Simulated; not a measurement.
**GeS2: short molecular dynamics**

Aim: for GeS2, run short molecular dynamics at set temperatures.

Method: DFT PBEsol, scalar-relativistic, plane waves, PAW.

## Step 1: The starting structure

Symmetry: I-42d, No. 122, tetragonal system. The conventional cell has a = 5.480 Å, b = 5.480 Å, c = 9.143 Å, α = 90.00°, β = 90.00°, γ = 90.00°. Around Ge (site symmetry -4) lie 4 S at 2.21 Å. S (site symmetry 2) has 2 Ge at 2.21 Å as nearest neighbours.

As a file:

```
CELL_PARAMETERS angstrom
-2.74000 2.74000 4.57150
2.74000 -2.74000 4.57150
2.74000 2.74000 -4.57150
ATOMIC_POSITIONS crystal
Ge 0.00000 0.00000 0.00000
Ge 0.75000 0.25000 0.50000
S 0.37500 0.36370 0.48870
S 0.63630 0.12500 0.01130
S 0.87500 0.88630 0.51130
S 0.11370 0.62500 0.98870
```

The structure comes from the Crystallography Open Database.

## Step 2: A first look at the start

File input.yaml:

```yaml
crystal:
  lattice:
    - [-2.74, 2.74, 4.5715]
    - [2.74, -2.74, 4.5715]
    - [2.74, 2.74, -4.5715]
  atoms:
    - { symbol: Ge, position: [0.0, 0.0, 0.0] }
    - { symbol: Ge, position: [0.75, 0.25, 0.5] }
    - { symbol: S, position: [0.375, 0.3637, 0.4887] }
    - { symbol: S, position: [0.6363, 0.125, 0.0113] }
    - { symbol: S, position: [0.875, 0.8863, 0.5113] }
    - { symbol: S, position: [0.1137, 0.625, 0.9887] }
basis:
  ecutwfc: 420
kpoints:
  mp_grid: { grid: [6, 6, 6] }
hamiltonian:
  xc: pbesol
scf:
  occupations: { method: gaussian, width: 0.1 }
output:
  forces: true
  stress: true
  eigenvalues: true
```

The run is started by

```bash
$ dft run input.yaml --threads 4 --pin off --max-ram 5120MiB --backend cpu --events-out ev --progress --plain --runs-dir out
```

Output, cut to the lines that bear on the results:

```text
Warning: RAYON_NUM_THREADS=4 ignored (pool sized by the plan → 4); use --threads N
[...]
Pseudopotentials: kind: paw
Pseudopotential: Ge, paw, valence charge 14, recommended cutoff 420 eV (normal), Ge.paw
Pseudopotential: S, paw, valence charge 6, recommended cutoff 420 eV (normal), S.paw
Functional definition: PBEsol
[...]
Crystal: 6 atoms, lattice volume = 137.284 Å³
Basis set: ecut = 420 eV, 2663 PW (Γ), exchange–correlation on 90×90×90 points (8 copies of the dense FFT grid, shifted against one another)
Bands: 32, of which v1, the nominal top of the filled ones, is band 26 counted from 1 (25 counted from 0)
Symmetry: 8 space group operations
Space group: I-42d (ITA 122), of the structure as read, at distance tolerance 5.2e-5 Å
k-points: 30 of 216 (time reversal used)
[...]
SCF iter   1: F=—  HF=-12048.513994 eV  |F-HF|=—  |Δ(HF+E_count)|=         —  Δρ=4.33e-3  dr2=4.09e-2  ethr=1.77e-3  ⟨swp⟩=6.3  Hψ=4170  notcnv=0
[...]
SCF iter   7: F=-12048.500886 eV  HF=-12048.500886 eV  |F-HF|=2.72e-9  |Δ(HF+E_count)|=   5.81e-7  Δρ=3.11e-6  dr2=1.20e-8  ethr=1.92e-10  ⟨swp⟩=7.3  Hψ=3726  notcnv=0
[...]
SCF converged after 7 iterations
Free energy (F): -12048.500886 eV
[...]
E sigma→0 (E₀):  -12048.500886 eV
Fermi energy:    5.804890 eV
[...]
--- Forces (eV/Å), atoms counted from 1 ---
  atom   1  Ge    -0.00000000     0.00000000     0.00000000
  atom   2  Ge    -0.00000000     0.00000000    -0.00000000
  atom   3  S      0.31688617     0.00000000     0.00000000
  atom   4  S     -0.00000000    -0.31688617     0.00000000
  atom   5  S     -0.31688617     0.00000000     0.00000000
  atom   6  S     -0.00000000     0.31688617     0.00000000
[...]
--- Stress (GPa, compression-positive) ---
        2.175484       0.000000       0.000000
        0.000000       2.175484      -0.000000
       -0.000000      -0.000000       1.265221
  P = ⅓ Tr σ = 1.8721 GPa (18.721 kbar)
--- Band table (eV; the first three rows and the last of 30) ---
[...]
```

Run time: 4.7 s. Hardware: 4 threads of an Arm CPU, shared host; peak memory 0.51 GiB.

The cell is taken as given, not relaxed at this level.

## Step 3: Reference: the perfect supercell

File input.yaml:

```yaml
crystal:
  lattice:
    - [2.74, 2.74, -4.5715]
    - [5.48, -5.48, 0.0]
    - [-8.22, -2.74, -4.5715]
  atoms:
    - { symbol: Ge, position: [0.3333333333, 0.3333333333, 0.6666666667] }
    - { symbol: Ge, position: [0.6666666667, 0.6666666667, 0.3333333333] }
    - { symbol: Ge, position: [0.0, 0.0, 0.0] }
    - { symbol: Ge, position: [0.1666666667, 0.9166666667, 0.3333333333] }
    - { symbol: Ge, position: [0.5, 0.25, 0.0] }
    - { symbol: Ge, position: [0.8333333333, 0.5833333333, 0.6666666667] }
    - { symbol: S, position: [0.3295666667, 0.2045666667, 0.4204333333] }
    - { symbol: S, position: [0.6629, 0.5379, 0.0871] }
    - { symbol: S, position: [0.9962333333, 0.8712333333, 0.7537666667] }
    - { symbol: S, position: [0.8371, 0.9508, 0.4129] }
    - { symbol: S, position: [0.1704333333, 0.2841333333, 0.0795666667] }
    - { symbol: S, position: [0.5037666667, 0.6174666667, 0.7462333333] }
    - { symbol: S, position: [0.6704333333, 0.0454333333, 0.0795666667] }
    - { symbol: S, position: [0.0037666667, 0.3787666667, 0.7462333333] }
    - { symbol: S, position: [0.3371, 0.7121, 0.4129] }
    - { symbol: S, position: [0.8295666667, 0.4658666667, 0.4204333333] }
    - { symbol: S, position: [0.1629, 0.7992, 0.0871] }
    - { symbol: S, position: [0.4962333333, 0.1325333333, 0.7537666667] }
  symmetry: { detect: false }
basis:
  ecutwfc: 420
kpoints:
  mp_grid: { grid: [2, 2, 2], shift: [0.5, 0.5, 0.5] }
hamiltonian:
  xc: pbesol
scf:
  occupations: { method: gaussian, width: 0.1 }
output:
  forces: true
  stress: true
  eigenvalues: true
```

The run is started by

```bash
$ dft run input.yaml --threads 4 --pin off --max-ram 5120MiB --backend cpu --events-out ev --progress --plain --runs-dir out
```

Output, cut to the lines that bear on the results:

```text
Warning: RAYON_NUM_THREADS=4 ignored (pool sized by the plan → 4); use --threads N
[...]
Pseudopotentials: kind: paw
Pseudopotential: Ge, paw, valence charge 14, recommended cutoff 420 eV (normal), Ge.paw
Pseudopotential: S, paw, valence charge 6, recommended cutoff 420 eV (normal), S.paw
Functional definition: PBEsol
[...]
Crystal: 18 atoms, lattice volume = 411.852 Å³
Basis set: ecut = 420 eV, 8051 PW (Γ), exchange–correlation on 90×108×144 points (8 copies of the dense FFT grid, shifted against one another)
Bands: 96, of which v1, the nominal top of the filled ones, is band 78 counted from 1 (77 counted from 0)
Symmetry: 1 space group operations
k-points: 4 of 8 (time reversal used)
[...]
SCF iter   1: F=—  HF=-36145.609371 eV  |F-HF|=—  |Δ(HF+E_count)|=         —  Δρ=4.43e-3  dr2=1.29e-1  ethr=1.77e-3  ⟨swp⟩=7.5  Hψ=1611  notcnv=0
[...]
SCF iter   7: F=-36145.567794 eV  HF=-36145.567794 eV  |F-HF|=7.17e-9  |Δ(HF+E_count)|=   1.97e-6  Δρ=3.69e-6  dr2=5.73e-8  ethr=6.41e-11  ⟨swp⟩=10.2  Hψ=1513  notcnv=0
[...]
SCF converged after 7 iterations
Free energy (F): -36145.567794 eV
[...]
E sigma→0 (E₀):  -36145.567794 eV
Fermi energy:    5.896471 eV
[...]
--- Forces (eV/Å), atoms counted from 1 ---
  atom   1  Ge    -0.00737032     0.00133480    -0.00453157
  atom   2  Ge    -0.00736914     0.00134030    -0.00453087
  atom   3  Ge    -0.00736974     0.00134356    -0.00453261
  atom   4  Ge    -0.00067241    -0.00696802    -0.00446926
  atom   5  Ge    -0.00066409    -0.00696699    -0.00446962
  atom   6  Ge    -0.00067339    -0.00696664    -0.00447205
  atom   7  S      0.32621773     0.01401628    -0.00033163
  atom   8  S      0.32621244     0.01401978    -0.00032996
[...]
--- Stress (GPa, compression-positive) ---
        2.110708       0.116201       0.015178
        0.116201       2.105768       0.026347
        0.015178       0.026347       1.289456
  P = ⅓ Tr σ = 1.8353 GPa (18.353 kbar)
--- Band table (eV) ---
[...]
```

Run time: 7.5 s. Hardware: 4 threads of an Arm CPU, shared host; peak memory 1 GiB.

## Step 4: Molecular dynamics, 450 K

30 steps of 3 fs with a Langevin thermostat, velocities drawn for 450 K, at 1.01 times the reference volume.

Edit input.yaml of step 3 so:

```diff
@@ -2,5 +2,5 @@
   lattice:
-    - [2.74, 2.74, -4.5715]
-    - [5.48, -5.48, 0.0]
-    - [-8.22, -2.74, -4.5715]
+    - [2.7491030569, 2.7491030569, -4.5866878192]
+    - [5.4982061138, -5.4982061138, 0.0]
+    - [-8.2473091707, -2.7491030569, -4.5866878192]
   atoms:
@@ -24,3 +24,2 @@
     - { symbol: S, position: [0.4962333333, 0.1325333333, 0.7537666667] }
-  symmetry: { detect: false }
 basis:
@@ -32,3 +31,5 @@
 scf:
-  occupations: { method: gaussian, width: 0.1 }
+  occupations: { method: fermi_dirac, width: 0.0388 }
+  lower_state_search: "off"
+  convergence: { dr2_threshold: 1.0e-07 }
 output:
@@ -36,2 +37,9 @@
   stress: true
-  eigenvalues: true
+md:
+  timestep: 3.0
+  n_steps: 30
+  ensemble: nvt_langevin
+  temperature: 450.0
+  initial_velocities: maxwell_boltzmann
+  seed: 48207
+  friction: 0.02
```

The run is started by

```bash
$ dft run input.yaml --threads 4 --pin off --max-ram 5120MiB --backend cpu --events-out ev --progress --plain --runs-dir out
```

Output, cut to the lines that bear on the results:

```text
Warning: md: disabling space-group detection — thermal motion breaks the input geometry's symmetry, so no spatial operation reduces the k-mesh or symmetrises the density; time reversal is kept, so that k and −k are solved as one point where they differ and the mesh holds both, and exact [...]
Warning: output.stress: scf.convergence.dr2_threshold = 1e-7 eV (the SCF's general default) is looser than the 1.8e-9 eV advised for a printed stress (1e-10 eV for each atom of the cell: 18). What an SCF threshold leaves in a stress goes as its square root, and in the free energy as the [...]
Warning: RAYON_NUM_THREADS=4 ignored (pool sized by the plan → 4); use --threads N
[...]
Pseudopotentials: kind: paw
Pseudopotential: Ge, paw, valence charge 14, recommended cutoff 420 eV (normal), Ge.paw
Pseudopotential: S, paw, valence charge 6, recommended cutoff 420 eV (normal), S.paw
Functional definition: PBEsol
[...]
Crystal: 18 atoms, lattice volume = 415.970 Å³
Basis set: ecut = 420 eV, 8095 PW (Γ), exchange–correlation on 90×108×144 points (8 copies of the dense FFT grid, shifted against one another)
[...]
md step    29: t =    87.00 fs  T =   314.2 K  F+E_penalty+E_count = -36145.05689727 eV  E_kin = 0.731014 eV  P_inst = 0.0945 GPa  (6 SCF iters)
[...]
md step    30: t =    90.00 fs  T =   278.9 K  F+E_penalty+E_count = -36145.05564900 eV  E_kin = 0.648844 eV  P_inst = 0.1345 GPa  (7 SCF iters)
SCF converged after 7 iterations
Free energy (F): -36145.055649 eV
[...]
E sigma→0 (E₀):  -36145.055649 eV
Fermi energy:    5.696694 eV
[...]
--- Forces (eV/Å), atoms counted from 1 ---
  atom   1  Ge    -0.09471699    -0.47675096    -1.31144857
  atom   2  Ge    -0.62794495     0.99816919    -0.21499423
  atom   3  Ge     0.06878583    -0.35831813     1.02506654
  atom   4  Ge    -0.91487578     0.29566340    -0.07236413
  atom   5  Ge     1.38009426     0.03032113     0.14762090
  atom   6  Ge     0.31843949    -0.01578446     0.14731828
  atom   7  S      0.74586344    -0.41357298    -0.47499659
  atom   8  S     -0.70734529     0.19149782     0.43060609
[...]
--- Stress (GPa, compression-positive) ---
       -0.144607      -0.039834      -0.188659
       -0.039834       0.169411      -0.101891
       -0.188659      -0.101891      -0.121275
  P = ⅓ Tr σ = -0.0322 GPa (-0.322 kbar)
--- MD trajectory: 30 steps, t = 0.0 → 90.0 fs ---
  final state: T = 278.9 K   F+E_penalty+E_count = -36145.05564900 eV   E_kin = 0.648844 eV
```

Run time: 3.7 min. Hardware: 4 threads of an Arm CPU, shared host; peak memory 1.1 GiB.

## Step 5: Traces and frames

Step by step (energy changes from step 0; pressure with its kinetic part):

| time (fs) | T (K) | potential (meV/atom) | pressure (GPa) |
| --- | --- | --- | --- |
| 0.0 | 425 | 0.0 | 1.3 |
| 3.0 | 381 | 1.6 | 1.4 |
| 6.0 | 356 | 5.6 | 1.6 |
| 9.0 | 388 | 11.2 | 1.8 |
| 12.0 | 358 | 17.2 | 1.8 |
| 15.0 | 384 | 23.0 | 1.9 |
| 18.0 | 339 | 27.8 | 1.9 |
| 21.0 | 243 | 31.2 | 1.8 |
| 24.0 | 201 | 32.6 | 1.6 |
| 27.0 | 254 | 31.7 | 1.4 |
| 30.0 | 320 | 30.0 | 1.2 |
| 33.0 | 341 | 29.0 | 0.9 |
| 36.0 | 268 | 29.5 | 0.6 |
| 39.0 | 272 | 31.3 | 0.4 |
| 42.0 | 208 | 33.8 | 0.2 |
| 45.0 | 207 | 35.6 | 0.1 |
| 48.0 | 252 | 36.0 | -0.1 |
| 51.0 | 252 | 35.9 | -0.2 |
| 54.0 | 278 | 35.8 | -0.2 |
| 57.0 | 299 | 35.8 | -0.2 |
| 60.0 | 308 | 35.5 | -0.2 |
| 63.0 | 368 | 35.1 | -0.2 |
| 66.0 | 316 | 36.1 | -0.2 |
| 69.0 | 259 | 37.4 | -0.1 |
| 72.0 | 275 | 37.0 | 0.0 |
| 75.0 | 303 | 35.0 | 0.1 |
| 78.0 | 308 | 32.7 | 0.0 |
| 81.0 | 276 | 31.1 | -0.1 |
| 84.0 | 314 | 30.4 | 0.0 |
| 87.0 | 314 | 30.5 | 0.1 |
| 90.0 | 279 | 30.5 | 0.1 |

Positions and forces at chosen times:

```xyz
18
Lattice="2.749 2.749 -4.587 5.498 -5.498 0.000 -8.247 -2.749 -4.587" Properties=species:S:1:pos:R:3:forces:R:3 pbc="T T T" time_fs=60.0 T_K=308
Ge   -2.701   -2.779   -4.532    0.701    0.320   -0.218
Ge    2.796   -2.689   -4.571   -0.628   -0.254   -0.704
Ge   -0.057    0.124   -0.081   -0.006   -0.785    0.615
Ge    2.667   -5.523   -2.303    1.093   -0.434   -0.535
Ge    2.617    0.036   -2.196    0.815   -0.079   -1.045
Ge   -0.019   -2.751   -6.886   -1.126    0.003   -0.507
S    -1.285   -1.429   -3.343   -1.227    0.195   -0.219
S     4.069   -1.238   -3.488   -0.482   -0.019    0.349
S     1.292   -4.056   -8.106    0.201   -0.040   -0.103
S     4.058   -4.121   -5.823   -0.297    0.368    0.461
S     1.253   -1.323   -1.171   -0.130   -0.097    0.048
S    -1.301   -4.151   -5.721   -0.539    0.398    0.173
S     1.418    1.424   -3.490   -0.173   -0.002    0.169
S    -4.144   -3.972   -3.407    0.339   -1.053    0.545
S     1.437   -4.296   -3.684    0.126    0.597    0.243
S     1.280   -1.409   -5.841    1.267    0.210    1.063
S     3.998   -4.126   -1.138   -0.333    0.324   -0.287
S    -4.220   -1.482   -5.610    0.398    0.349   -0.047
18
Lattice="2.749 2.749 -4.587 5.498 -5.498 0.000 -8.247 -2.749 -4.587" Properties=species:S:1:pos:R:3:forces:R:3 pbc="T T T" time_fs=90.0 T_K=279
Ge   -2.697   -2.776   -4.450   -0.095   -0.477   -1.311
Ge    2.786   -2.730   -4.590   -0.628    0.998   -0.215
Ge   -0.092    0.085   -0.122    0.069   -0.358    1.025
Ge    2.737   -5.550   -2.331   -0.915    0.296   -0.072
Ge    2.574    0.041   -2.317    1.380    0.030    0.148
Ge    0.009   -2.753   -6.882    0.318   -0.016    0.147
S    -1.392   -1.393   -3.322    0.746   -0.414   -0.475
S     4.078   -1.269   -3.505   -0.707    0.191    0.431
S     1.308   -4.105   -8.160   -0.215    0.185    0.139
S     4.002   -4.039   -5.826    0.452   -0.576   -0.281
S     1.233   -1.329   -1.174    0.238   -0.119   -0.267
S    -1.372   -4.146   -5.840   -0.377    0.614    0.842
S     1.304    1.504   -3.417    0.273    0.017   -0.179
S    -4.081   -4.073   -3.327   -0.164   -0.091   -0.158
S     1.469   -4.231   -3.618   -0.222    0.189    0.230
S     1.384   -1.331   -5.790    0.157   -1.006    0.326
S     3.977   -4.159   -1.198    0.139    0.748    0.116
S    -4.122   -1.481   -5.623   -0.448   -0.212   -0.445
```

Pair distribution functions g(r) over the second half, up to half the cell's height:

```csv
r (Å),Ge-S
2.05,0.0
2.15,5.0
2.25,13.4
2.35,3.4
2.45,0.0
2.55,0.0
2.65,0.0
2.75,0.0
2.85,0.0
```

## Step 6: Results

| quantity | value |
| --- | --- |
| mean temperature, second half (450 K run) | 288 K, spread 35 K |
| mean pressure, second half (450 K run) | -0.1 GPa |
| mean potential energy above the perfect cell (450 K run) | 32 meV/atom |
| mean square move, first to last frame (450 K run) | Ge 0.01, S 0.02 Å² |

Over the second half of the 450 K run the temperature averages 288 K, with a standard deviation of 35 K. Among the stored frames no atom gets farther than 0.3 Å from its first place (drift of the whole removed), against a shortest distance of 2.22 Å, so within this short run the atoms stay near their sites. Runs this short are not equilibrated, so the means are rough.
